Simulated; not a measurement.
**A run on FeCo$_{3}$ that went wrong**

The input below was meant for crystalline FeCo$_{3}$, with r2SCAN, plane waves and PAW.

```yaml
crystal:
  lattice:
    - [2.46601, 0.0, 0.0]
    - [0.0, 2.46601, 0.0]
    - [0.0, 0.0, 7.063459]
  atoms:
    - { symbol: Fe, position: [0.0, 0.0, 0.0], spin: 3.1 }
    - { symbol: Co, position: [0.5, 0.5, 0.745404], spin: 2.09 }
    - { symbol: Co, position: [0.0, 0.0, 0.5], spin: 2.12 }
    - { symbol: Co, position: [0.5, 0.5, 0.254596], spin: 2.09 }
basis:
  ecutwfc: 500
kpoints:
  mp_grid: { grid: [16, 16, 6] }
hamiltonian:
  xc: r2scan
scf:
  occupations: { method: gaussian, width: 0.1 }
  max_iter: 3
output:
  forces: true
  stress: true
  eigenvalues: true
  populations: true
magnetization:
  spin_polarized: true
```

Command:

```bash
dft run input.yaml --threads 1 --pin off --max-ram 2560MiB --backend cpu --events-out ev --progress --plain --runs-dir out
```

From the log (HF is the Harris–Foulkes energy, dr2 the density residual in eV):

```text
Pseudopotential: Fe, paw, valence charge 16, recommended cutoff 500 eV (meta_gga)
Pseudopotential: Co, paw, valence charge 17, recommended cutoff 500 eV (meta_gga)
Crystal: 4 atoms, lattice volume = 42.954 Å³
Basis set: ecut = 500 eV, 1125 PW (Γ), exchange–correlation on 72×72×216 points (64 copies of the dense FFT grid, shifted against one another)
Bands: 46, of which v1, the nominal top of the filled ones, is band 34 counted from 1 (33 counted from 0)
Symmetry: 16 space group operations
Space group: P4/mmm (ITA 123), of the structure as read, at distance tolerance 3.5e-5 Å
k-points: 180 of 1536
PAW frozen core: Fe, regenerated for the run's functional (the file was generated under x = pbe(κ = 0.804, μ = 0.2195), c = pbe(β = 0.0667))
PAW frozen core: Co, regenerated for the run's functional (the file was generated under x = pbe(κ = 0.804, μ = 0.2195), c = pbe(β = 0.0667))
Initial density: superposition of atomic densities
Starting moments: Σ|m| = 9.4 μB on 4 of 4 sites
SCF iter   1: HF=-19878.946330 eV  Δρ=1.06e-1 (↑3.27e-2 ↓1.06e-1) dr2=4.79e0  dr2_τ=3.38e-2  dr2_m=6.12e-1  M=8.689 μB ∫|m|=9.104 μB
spin=Collinear: Kerker preconditioning applied to the charge; magnetization (m = ρ↑ − ρ↓) channel mixes plain (no charge-response kernel on spin).
SCF iter   2: HF=-19878.042631 eV  Δρ=2.26e-2 (↑1.34e-2 ↓2.26e-2) dr2=2.00e-1  dr2_τ=3.50e-2  dr2_m=6.32e-2  M=8.495 μB ∫|m|=9.367 μB  κ⁻¹=1.0e0(r=1)
SCF iter   3: HF=-19878.656796 eV  Δρ=3.57e-2 (↑1.34e-2 ↓3.57e-2) dr2=4.37e-1  dr2_τ=2.92e-3  dr2_m=1.42e-1  M=8.794 μB ∫|m|=9.823 μB
Error: did not converge after 3 iterations: onsite_residual = 5.39e-1 (threshold 1.00e-7), under the density mixer `broyden`, which `scf.mixing.algorithm: auto` chose by the deck's other keys (type `scf.mixing.algorithm: broyden` to keep it); raise `scf.max_iter`, which need not help a stalled SCF …
```

**Question.** Which fault does the input hold?
A. An atom left out of the cell, with fixed occupations
B. Cartesian positions typed as fractional ones
C. A cutoff meant in rydberg typed as eV
D. Too few SCF iterations allowed
E. A smearing wider than the gap allows

**Answer.** D. The limit came before the density residual met its threshold. The cure is a higher or no limit.

Fix (which also takes the starting moments of the reference run):

```diff
 crystal:
   atoms:
-    - { symbol: Fe, position: [0.0, 0.0, 0.0], spin: 3.1 }
-    - { symbol: Co, position: [0.5, 0.5, 0.745404], spin: 2.09 }
-    - { symbol: Co, position: [0.0, 0.0, 0.5], spin: 2.12 }
-    - { symbol: Co, position: [0.5, 0.5, 0.254596], spin: 2.09 }
+    - { symbol: Fe, position: [0.0, 0.0, 0.0], spin: 3.07 }
+    - { symbol: Co, position: [0.5, 0.5, 0.745404], spin: 2.07 }
+    - { symbol: Co, position: [0.0, 0.0, 0.5], spin: 2.1 }
+    - { symbol: Co, position: [0.5, 0.5, 0.254596], spin: 2.07 }
 scf:
-  max_iter: 3
```

With the mended input the run converges and gives a pressure of 6.63 GPa, a largest force of 0.436 eV/Å, no gap, site moments (μB) Fe +2.82, Co +1.90 (×2), Co +1.93.

The mended run took 9 min on 1 thread of Intel(R) Xeon(R) Processor @ 2.50GHz (Skylake/Cascade Lake), on a shared host, peak memory 1.2 GiB.